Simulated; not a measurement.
An 8-atom cell of LaCuSeO started from a crystallographic database, relaxed with r2SCAN: space group P4/nmm (No. 129), tetragonal; a = 4.057 Å, c = 8.817 Å in the conventional setting, 18.14 Å³ an atom. La has 4 O at 2.38 Å; Cu has 4 Se at 2.51 Å; Se has 4 Cu at 2.51 Å; O has 4 La at 2.38 Å. The primitive cell holds 8 atoms in 145.12 Å³. No spin polarisation and no zero-point or thermal motion.

Computed values: PBE gives a gap of 1.50 eV and PBE0 (25 % exact exchange) 3.43 eV; one over PBE's mean ε∞ is 0.123. HSE06 (4×4×2) gives a least gap of 2.73 eV, direct.

Task: What is the density?

Result: The cell holds 2 La, 2 Cu, 2 Se, 2 O: M = 2×138.905 + 2×63.546 + 2×78.971 + 2×15.999 = 594.84 u in V = 145.12 Å³. ρ = 1.66054 × M/V = 1.66054 × 594.84/145.12 = 6.806 g/cm³, for the static r2SCAN lattice.

Task: Taking the gap as linear in the share of unscreened exchange, estimate the gap of the hybrid whose share is 1/ε∞.

Result: The slope is (3.43 − 1.50)/0.25 = 7.72 eV per unit share, so E_g ≈ 1.50 + 7.72 × 0.123 = 2.45 eV. The run with that share gives 2.45 eV (4×4×2 mesh), 0.00 eV from the straight line.

Task: At what wavelength does absorption set in by HSE06, excitons left aside?

Result: λ = 1239.84 eV nm/E: 454 nm for the least gap. The direct edge lies in the visible range.

Spin-orbit coupling is left out.

The meshes of the hybrids are coarse, so their gaps aren't converged to the digits shown.

Cost: 8 timed runs behind this (inputs of 8 atoms) took 7.8 s to 3.5 min of wall time each (median 94 s), on 4 threads of Arm Neoverse V1. For example: PBE band structure, 11 s; PBE relaxation, 37 s; r2SCAN relaxation, 70 s; PBE0 single point, 2 min; HSE06 single point, 2 min. This isn't a like-for-like benchmark. The hosts were shared with other jobs. The program was a development build.
